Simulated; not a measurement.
Crystal: PdPt.

```xyz
2
Lattice="1.3834 0.7987 4.5604 -1.3834 0.7987 4.5604 0.0000 -1.5974 4.5604" Properties=species:S:1:pos:R:3 pbc="T T T"
Pt    0.0000    0.0000    6.8406
Pd    0.0000    0.0000    0.0000
```

The cell comes from a database or a generator and needn't be the stable form of this composition.

| Property | Result |
| --- | --- |
| Program | unnamed code |
| Task | relaxation of cell and atoms |
| Functional | PBEsol |
| Dispersion | D3(BJ) |
| Potentials or basis | built-in PAW |
| Cutoff | 420 eV (not typed: the program's choice for these potentials) |
| k mesh | 11 × 11 × 11 |
| Occupations | fermi-dirac, width 0.05 eV |
| Spin | no spin polarisation |

At the start: volume 15.12 Å³/atom.

Task: How do energy, volume and symmetry change on relaxing?

Result: It ends after 6 steps and the volume is 14.30 Å³/atom (-5.4 %); space group R-3m (No. 166, to 0.05 Å).

The path:
```csv
step,energy change (eV),largest force (eV/Å),volume (Å³)
1,0.0000,0.0000,30.23
2,-0.0701,0.0000,28.85
3,-0.0721,0.0000,28.57
4,-0.0721,0.0000,28.60
5,-0.0722,0.0000,28.60
6,-0.0715,0.0000,28.60
```

Final structure:
```xyz
2
Lattice="1.3631 0.7870 4.4443 -1.3631 0.7870 4.4443 0.0000 -1.5739 4.4443" Properties=species:S:1:pos:R:3 pbc="T T T"
Pt    0.0000    0.0000    6.6665
Pd    0.0000    0.0000    0.0000
```

Caveat: the plane-wave basis is chosen anew once the cell has moved, so the energies of steps on either side of that aren't comparable; pairwise dispersion overbinds metals, which lowers pressure and volume; the PAW data sets come from PBE, with cores solved anew for the run's functional, which leaves a small shift of forces and pressure.

Timing: the PBEsol+D3(BJ) cell relaxation behind this (2 atoms in its input) took 16 s on 2 threads of Arm Neoverse V2, with a peak memory of 0.38 GiB. Launch command: `dft run input.yaml --threads 2 --pin off --max-ram 5632MiB --backend cpu --events-out ev --progress --plain --runs-dir out`. The host was shared, and the program was a development build.
